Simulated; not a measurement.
# Energy ranking of Si3N4 structures

Computed with DFT r2SCAN, scalar-relativistic, plane waves, PAW. Settings: cutoff 500 eV, Γ-centred meshes no coarser than 0.19 Å⁻¹ for metals and 0.3 Å⁻¹ for insulators (2π included), Gaussian smearing.

These are static lattice energies at zero pressure. Only the structures computed here compete, so a lower one can exist. No run is spin-polarised.

| # | started from | space group | atoms | V (Å³/atom) | ΔE (meV/atom) | gap on mesh (eV) |
| --- | --- | --- | --- | --- | --- | --- |
| 1 | database cell | P6_3/m (No. 176) | 14 | 10.4 | 0 | 5.01 |
| 2 | database cell | I-43d (No. 220) | 14 | 9.5 | 100 | 4.75 |
| 3 | database cell | Fd-3m (No. 227) | 14 | 8.2 | 161 | 4.03 |

The lowest structure: Space group P6_3/m (No. 176), hexagonal, a = 7.606 Å, c = 2.906 Å. Around Si lie 4 N at 1.73–1.74 Å; around N on Wyckoff site d (2 atoms of the primitive cell) lie 3 Si at 1.73 Å; around N on Wyckoff site h (6 atoms of the primitive cell) lie 3 Si at 1.73–1.74 Å. Its energy against the elements is -1.283 eV/atom. Energies over the elements count from the lowest elemental structures computed at the same level (N₂ as a molecule), with no empirical corrections.

Space group P6_3/m (No. 176). a = 7.606 Å, b = 7.606 Å, c = 2.906 Å, α = 90.00°, β = 90.00°, γ = 120.00°
```tsv
atom	site	symmetry	x	y	z
Si	6h	m..	0.2306	0.8246	0.7500
N	2d	-6..	0.3333	0.6667	0.7500
N	6h	m..	0.9687	0.6697	0.7500
```

The second: Space group I-43d (No. 220), cubic, a = 6.442 Å. Si is coordinated by 4 N at 1.74 Å; N is coordinated by 3 Si at 1.74 Å.

Problem. Which structure would take over first under pressure, if all were incompressible?

Solution. Number 3, Fd-3m (No. 227), has the least ΔE/ΔV: 161 meV/atom over 10.40 − 8.25 Å³/atom, about 12 GPa. This crude estimate ignores compression.

Cost: 7 of the runs behind this (inputs of 2 to 14 atoms) needed 3 s to 2.4 min of wall time each (median 40 s), on 1 to 4 threads of Arm Neoverse V2 or Intel Xeon at 2.5 GHz (Skylake/Cascade Lake), where recorded. Launch command of the longest: `dft run input.yaml --threads 1 --pin off --max-ram 3072MiB --backend cpu --events-out ev --progress --plain --runs-dir out`. Some hosts were shared with other jobs. The program was a development build.
